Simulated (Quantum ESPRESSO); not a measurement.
# HCl (Fmmm) in Quantum ESPRESSO: reference runs

Aim: a first look at HCl with PBE, on the cell as given and on a disturbed one.

Program: Quantum ESPRESSO 7.5. These are calculated values, not measurements. Logs are shortened: lines on timing, memory, paths and dates and some standing lists are left out, and cuts for length are marked.

### Step 1. The structure

It takes space group Fmmm (No. 69, orthorhombic). Conventional cell: a = 5.030 Å, b = 5.350 Å, c = 5.710 Å, α = 90.00°, β = 90.00°, γ = 90.00°. Cl (site symmetry mmm) has 6 H at 2.52 to 2.85 Å as nearest neighbours. Around H (site symmetry mmm) lie 6 Cl at 2.52 to 2.85 Å.

### Step 2. Single point, PBE

File pw.in:

```
&CONTROL
  calculation = 'scf'
  prefix = 'pwscf'
  outdir = './tmp'
  pseudo_dir = './pseudo'
  tprnfor = .true.
  tstress = .true.
  disk_io = 'nowf'
/
&SYSTEM
  ibrav = 0
  nat = 2
  ntyp = 2
  ecutwfc = 60
  ecutrho = 480
  nbnd = 9
  occupations = 'smearing'
  smearing = 'fd'
  degauss = 0.00367493
/
&ELECTRONS
  conv_thr = 4d-10
  electron_maxstep = 120
  mixing_beta = 0.5
/
ATOMIC_SPECIES
Cl    35.4500 cl_pbe_v1.4.uspp.F.UPF
H      1.0080 H.pbe-rrkjus_psl.1.0.0.UPF
CELL_PARAMETERS angstrom
   0.0000000000    2.6750000000    2.8550000000
   2.5150000000    0.0000000000    2.8550000000
   2.5150000000    2.6750000000    0.0000000000
ATOMIC_POSITIONS crystal
Cl     0.5000000000    0.5000000000    0.5000000000
H      0.0000000000    0.0000000000    0.0000000000
K_POINTS automatic
9 9 9 0 0 0
```

Potentials or basis: SSSP 1.3 efficiency PBE.

Started as:

```
$ OMP_NUM_THREADS=1 pw.x -in pw.in > pw.out
```

pw.out:

```text
This program is part of the open-source Quantum ESPRESSO suite
     for quantum simulation of materials; please cite
[... 9 lines left out ...]
     --------------------
     sticks:   dense  smooth     PW     G-vecs:    dense   smooth      PW
     Sum        1695     849    257                45963    16273    2727

     Using Slab Decomposition

     bravais-lattice index     =            0
     lattice parameter (alat)  =       7.3933  a.u.
     unit-cell volume          =     259.2355 (a.u.)^3
     number of atoms/cell      =            2
     number of atomic types    =            2
     number of electrons       =         8.00
     number of Kohn-Sham states=            9
     kinetic-energy cutoff     =      60.0000  Ry
     charge density cutoff     =     480.0000  Ry
     scf convergence threshold =      4.0E-10
     mixing beta               =       0.5000
     number of iterations used =            8  plain     mixing
     Exchange-correlation= PBE
                           (   1   4   3   4   0   0   0)

     celldm(1)=   7.393310  celldm(2)=   0.000000  celldm(3)=   0.000000
     celldm(4)=   0.000000  celldm(5)=   0.000000  celldm(6)=   0.000000

     crystal axes: (cart. coord. in units of alat)
               a(1) = (   0.000000   0.683729   0.729736 )
               a(2) = (   0.642833   0.000000   0.729736 )
               a(3) = (   0.642833   0.683729   0.000000 )

     reciprocal axes: (cart. coord. in units 2 pi/alat)
               b(1) = ( -0.777807  0.731284  0.685179 )
               b(2) = (  0.777807 -0.731284  0.685179 )
               b(3) = (  0.777807  0.731284 -0.685179 )

     PseudoPot. # 1 for Cl read from file:
     cl_pbe_v1.4.uspp.F.UPF
     Pseudo is Ultrasoft + core correction, Zval =  7.0
     Generated by new atomic code, or converted to UPF format
     Using radial grid of  909 points,  6 beta functions with:
                l(1) =   0
                l(2) =   0
                l(3) =   1
                l(4) =   1
                l(5) =   2
                l(6) =   2
     Q(r) pseudized with  8 coefficients,  rinner =    1.300   1.300   1.300
                                                       1.300   1.300

     PseudoPot. # 2 for H  read from file:
     H.pbe-rrkjus_psl.1.0.0.UPF
     Pseudo is Ultrasoft, Zval =  1.0
     Generated using "atomic" code by A. Dal Corso  v.5.1
     Using radial grid of  929 points,  2 beta functions with:
                l(1) =   0
                l(2) =   0
     Q(r) pseudized with 0 coefficients

     atomic species   valence    mass     pseudopotential
     Cl                7.00    35.45000     Cl( 1.00)
     H                 1.00     1.00800     H ( 1.00)

      8 Sym. Ops., with inversion, found

   Cartesian axes

     site n.     atom                  positions (alat units)
         1        Cl     tau(   1) = (   0.6428326   0.6837285   0.7297364  )
         2        H      tau(   2) = (   0.0000000   0.0000000   0.0000000  )

     number of k points=   125  Fermi-Dirac smearing, width (Ry)=  0.0037

     Number of k-points >= 100: set verbosity='high' to print them.

     Dense  grid:    45963 G-vectors     FFT dimensions: (  54,  54,  50)

     Smooth grid:    16273 G-vectors     FFT dimensions: (  40,  36,  36)

     Initial potential from superposition of free atoms

     starting charge       8.0000, renormalised to       8.0000

     negative rho (up, down):  1.535E-02 0.000E+00
     Starting wfcs are    5 randomized atomic wfcs +    4 random wfcs

     Self-consistent Calculation

     iteration #  1     ecut=    60.00 Ry     beta= 0.50
     Davidson diagonalization with overlap
     ethr =  1.00E-02,  avg # of iterations =  6.6

     negative rho (up, down):  1.550E-02 0.000E+00

     total energy              =     -34.27029533 Ry
     estimated scf accuracy    <       0.11596605 Ry

     iteration #  2     ecut=    60.00 Ry     beta= 0.50
     Davidson diagonalization with overlap
     ethr =  1.45E-03,  avg # of iterations =  1.1

     negative rho (up, down):  1.521E-02 0.000E+00

     total energy              =     -34.29183459 Ry
     estimated scf accuracy    <       0.05690945 Ry

     iteration #  3     ecut=    60.00 Ry     beta= 0.50
     Davidson diagonalization with overlap
     ethr =  7.11E-04,  avg # of iterations =  1.1

     negative rho (up, down):  1.496E-02 0.000E+00

     total energy              =     -34.30166760 Ry
     estimated scf accuracy    <       0.00248885 Ry

     iteration #  4     ecut=    60.00 Ry     beta= 0.50
     Davidson diagonalization with overlap
     ethr =  3.11E-05,  avg # of iterations =  4.3

     negative rho (up, down):  1.505E-02 0.000E+00

     total energy              =     -34.30208220 Ry
     estimated scf accuracy    <       0.00087665 Ry

     iteration #  5     ecut=    60.00 Ry     beta= 0.50
     Davidson diagonalization with overlap
     ethr =  1.10E-05,  avg # of iterations =  1.8

     negative rho (up, down):  1.509E-02 0.000E+00

     total energy              =     -34.30221228 Ry
     estimated scf accuracy    <       0.00001476 Ry

     iteration #  6     ecut=    60.00 Ry     beta= 0.50
     Davidson diagonalization with overlap
     ethr =  1.85E-07,  avg # of iterations =  4.2

     negative rho (up, down):  1.511E-02 0.000E+00

     total energy              =     -34.30221621 Ry
     estimated scf accuracy    <       0.00004460 Ry

     iteration #  7     ecut=    60.00 Ry     beta= 0.50
     Davidson diagonalization with overlap
     ethr =  1.85E-07,  avg # of iterations =  1.0

     negative rho (up, down):  1.511E-02 0.000E+00

     total energy              =     -34.30222203 Ry
     estimated scf accuracy    <       0.00000003 Ry

     iteration #  8     ecut=    60.00 Ry     beta= 0.50
     Davidson diagonalization with overlap
     ethr =  4.17E-10,  avg # of iterations =  3.4

     negative rho (up, down):  1.511E-02 0.000E+00

     total energy              =     -34.30222210 Ry
     estimated scf accuracy    <       0.00000015 Ry

     iteration #  9     ecut=    60.00 Ry     beta= 0.50
     Davidson diagonalization with overlap
     ethr =  4.17E-10,  avg # of iterations =  1.0

     negative rho (up, down):  1.511E-02 0.000E+00

     total energy              =     -34.30222209 Ry
     estimated scf accuracy    <       0.00000003 Ry

     iteration # 10     ecut=    60.00 Ry     beta= 0.50
     Davidson diagonalization with overlap
     ethr =  3.92E-10,  avg # of iterations =  1.0

     negative rho (up, down):  1.511E-02 0.000E+00

     total energy              =     -34.30222210 Ry
     estimated scf accuracy    <          6.1E-10 Ry

     iteration # 11     ecut=    60.00 Ry     beta= 0.50
     Davidson diagonalization with overlap
     ethr =  7.68E-12,  avg # of iterations =  1.9

     negative rho (up, down):  1.511E-02 0.000E+00

     End of self-consistent calculation

     Number of k-points >= 100: set verbosity='high' to print the bands.

     the Fermi energy is    -0.9304 ev

!    total energy              =     -34.30222210 Ry
     estimated scf accuracy    <          6.9E-13 Ry
     smearing contrib. (-TS)   =      -0.00029437 Ry
     internal energy E=F+TS    =     -34.30192773 Ry

     The total energy is F=E-TS. E is the sum of the following terms:
     one-electron contribution =      -6.05993484 Ry
     hartree contribution      =       5.66355003 Ry
     xc contribution           =      -9.78508060 Ry
     ewald contribution        =     -24.12046232 Ry

     convergence has been achieved in  11 iterations

     negative rho (up, down):  1.511E-02 0.000E+00

     Forces acting on atoms (cartesian axes, Ry/au):

     atom    1 type  1   force =    -0.00000000   -0.00000000    0.00000000
     atom    2 type  2   force =     0.00000000    0.00000000   -0.00000000

     Total force =     0.000000     Total SCF correction =     0.000000

     Computing stress (Cartesian axis) and pressure

     negative rho (up, down):  1.511E-02 0.000E+00
          total   stress  (Ry/bohr**3)                   (kbar)     P=      -92.00
  -0.00098657   0.00000000  -0.00000000         -145.13        0.00       -0.00
   0.00000000  -0.00057563  -0.00000000            0.00      -84.68       -0.00
  -0.00000000  -0.00000000  -0.00031402           -0.00       -0.00      -46.19

=------------------------------------------------------------------------------=
   JOB DONE.
=------------------------------------------------------------------------------=
```

Wall time 47 s (1 thread of Arm Neoverse V1, shared host); peak memory 0.22 GiB.

What came out:

```yaml
Free_energy: -466.7055 eV
Pressure: -9.2 GPa
Band_gap_on_the_k_mesh: none (metal or under the smearing width)
```

### Step 3. Single point, PBE (atoms moved at random, drawn with an rms of 0.05 Å)

pw.in, as its differences from that of step 2:

```diff
@@ -33,4 +33,4 @@
 ATOMIC_POSITIONS crystal
-Cl     0.5000000000    0.5000000000    0.5000000000
-H      0.0000000000    0.0000000000    0.0000000000
+Cl     0.4937120000    0.4918610000    0.5081120000
+H      0.0035770000    0.0125340000   -0.0011740000
 K_POINTS automatic
```

Potentials or basis: SSSP 1.3 efficiency PBE.

Started as:

```
$ OMP_NUM_THREADS=1 pw.x -in pw.in > pw.out
```

Wall time 2.1 min (1 thread of Arm Neoverse V1, shared host); peak memory 0.29 GiB.

The run converged. Its results:

```
Free energy            : -466.7148 eV
Pressure               : -9.2 GPa
Largest force          : 0.241 eV/Å
Band gap on the k mesh : none (metal or under the smearing width)
```

Forces on the atoms (eV/Å):
```
Cl  -0.187 -0.006 -0.152
H    0.187  0.006  0.152
```

Stress tensor (GPa, compression positive):
```
-14.41   0.00   0.08
  0.00  -8.34   0.00
  0.08   0.00  -4.87
```

Levels at points of the mesh, in eV from the Fermi level:
```csv
k point,band 2,band 3,band 4,band 5,band 6,band 7
"(0.00, 0.00, 0.00)",-0.28,-0.14,-0.07,-0.01,11.42,12.11
```
